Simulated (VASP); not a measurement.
Crystal: K2Se.

```
Se K
1.0
     0.00000    3.83800    3.83800
     3.83800    0.00000    3.83800
     3.83800    3.83800    0.00000
Se K
1 2
Cartesian
  0.0000 0.0000 0.0000
  5.7570 5.7570 5.7570
  1.9190 1.9190 1.9190
```

Base run:

- Program: VASP 6.6.1
- Functional: HSE03
- Potentials or basis: VASP PAW PBE potentials, release 64 (Se, K_sv)
- Cutoff: 520 eV
- k mesh: 4 × 4 × 4
- Occupations: gaussian, width 0.02 eV
- Spin: no spin polarisation

Its results: band gap on the k mesh 2.82 eV, indirect (least direct gap 2.94 eV); pressure 0.2 GPa.

Task: The run is repeated on the same cell with these changes: functional from HSE03 to PBE0. What comes out?

Result: Band gap on the k mesh 3.69 eV, indirect (least direct gap 3.81 eV); pressure 0.2 GPa.

Caveats: the PAW data sets were made with another functional, which shifts forces and pressure a little.

Wall-clock times with 3 atoms in the input: PBE0 band structure, 14 min; HSE03 band structure, 15 min. They ran on 4 MPI ranks of Intel Xeon 6975P-C (Granite Rapids). This isn't a like-for-like benchmark. The hosts were shared, so the times are rough.
